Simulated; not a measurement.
# Bands of Cu₂Se

```
Cu Se
1.0
     0.00000    2.92000    2.92000
     2.92000    0.00000    2.92000
     2.92000    2.92000    0.00000
Cu Se
2 1
Direct
  0.75000 0.75000 0.75000
  0.50000 0.50000 0.50000
  0.00000 0.00000 0.00000
```

Atom numbers follow the list: Cu1, Cu2, Se3.

Conventional cell: a = 5.840 Å, b = 5.840 Å, c = 5.840 Å, α = 90.00°, β = 90.00°, γ = 90.00°. Cu (atom 1) has 4 Cu at 2.53 Å and 4 Se at 2.53 Å as nearest neighbours. Around Cu (atom 2) lie 4 Cu at 2.53 Å. Around Se (atom 3) lie 4 Cu at 2.53 Å.

The cell is COD entry 9008064, as deposited and not checked against the literature; nothing was relaxed. It is an old determination, and later ones may differ.

These are results of an electronic-structure code, DFT, PBE, all-electron LAPW, scalar-relativistic, not measurements.

The runs use a Γ-centred 12×12×12 k mesh, Fermi–Dirac smearing of 0.05 eV, basis error target 0.5 meV/atom, no spin polarisation.

Points in fractions of the reciprocal vectors of this cell: Γ (0, 0, 0), X (-0.5, -0.5, 0), U (-0.375, -0.375, 0.25), K (-0.375, 0, 0.375), L (0, 0, 0.5), W (-0.5, -0.25, 0.25). The path joins them by straight lines in the order Γ–X–U–K–Γ–L–W–X; legs that retrace an earlier one aren't tabulated. Energies are in eV from the Fermi level.

Problem. Metal or insulator at this level of theory?

Solution. No gap opens: metallic or semimetallic.

Problem. Tabulate bands 28 to 34, counted from the lowest band of the run, along the path.

Solution. 
| k (1/Å) | point | band 28 | band 29 | band 30 | band 31 | band 32 | band 33 | band 34 |
| --- | --- | --- | --- | --- | --- | --- | --- | --- |
| 0.00 | Γ | -1.63 | -1.63 | -0.22 | -0.22 | -0.22 | 5.34 | 5.34 |
| 0.27 |  | -1.65 | -1.52 | -0.40 | -0.40 | 0.61 | 4.34 | 5.45 |
| 0.54 |  | -1.69 | -1.52 | -0.86 | -0.86 | 1.12 | 3.60 | 5.43 |
| 0.81 |  | -1.75 | -1.63 | -1.35 | -1.35 | 0.21 | 3.68 | 6.67 |
| 1.08 | X | -1.78 | -1.68 | -1.55 | -1.55 | -0.09 | 3.59 | 7.80 |
| 1.17 |  | -1.78 | -1.68 | -1.55 | -1.54 | 0.03 | 3.66 | 7.72 |
| 1.27 |  | -1.78 | -1.68 | -1.55 | -1.52 | 0.32 | 3.84 | 7.50 |
| 1.36 |  | -1.77 | -1.65 | -1.56 | -1.46 | 0.70 | 4.10 | 7.05 |
| 1.46 | U | -1.68 | -1.62 | -1.56 | -1.33 | 1.08 | 4.32 | 6.47 |
| 1.62 |  | -1.67 | -1.62 | -1.55 | -1.34 | 1.69 | 4.19 | 5.35 |
| 1.79 |  | -1.68 | -1.63 | -1.53 | -1.38 | 2.59 | 3.39 | 5.06 |
| 1.95 |  | -1.67 | -1.62 | -1.55 | -1.34 | 1.69 | 4.19 | 5.35 |
| 2.12 | K | -1.68 | -1.62 | -1.56 | -1.33 | 1.08 | 4.32 | 6.47 |
| 2.40 |  | -1.59 | -1.48 | -1.45 | -0.61 | 2.00 | 3.64 | 5.06 |
| 2.69 |  | -1.60 | -1.40 | -1.01 | -0.11 | 1.75 | 3.54 | 4.68 |
| 2.97 |  | -1.62 | -1.50 | -0.44 | -0.13 | 0.47 | 4.53 | 5.14 |
| 3.26 | Γ | -1.63 | -1.63 | -0.22 | -0.22 | -0.22 | 5.34 | 5.34 |
| 3.49 |  | -1.64 | -1.54 | -0.22 | -0.22 | 0.18 | 4.72 | 5.27 |
| 3.72 |  | -1.65 | -1.48 | -0.21 | -0.21 | 0.75 | 4.24 | 4.76 |
| 3.96 |  | -1.68 | -1.55 | -0.20 | -0.20 | 0.86 | 4.15 | 4.15 |
| 4.19 | L | -1.69 | -1.61 | -0.20 | -0.20 | 0.82 | 3.90 | 3.90 |
| 4.38 |  | -1.69 | -1.58 | -0.77 | -0.41 | 1.56 | 3.19 | 4.28 |
| 4.57 |  | -1.67 | -1.57 | -1.30 | -0.91 | 2.52 | 2.72 | 5.09 |
| 4.76 |  | -1.68 | -1.63 | -1.53 | -1.38 | 2.59 | 3.39 | 5.06 |
| 4.95 | W | -1.73 | -1.69 | -1.57 | -1.53 | 2.59 | 3.92 | 4.75 |
| 5.08 |  | -1.72 | -1.70 | -1.57 | -1.52 | 1.81 | 4.50 | 4.83 |
| 5.22 |  | -1.74 | -1.70 | -1.56 | -1.52 | 0.83 | 4.05 | 6.25 |
| 5.35 |  | -1.77 | -1.69 | -1.55 | -1.53 | 0.15 | 3.72 | 7.57 |
| 5.49 | X | -1.78 | -1.68 | -1.55 | -1.55 | -0.09 | 3.59 | 7.80 |

Timing: the run behind this (3 atoms in its input) took 74 s of wall time on one thread (processor not recorded). The program was a development build.
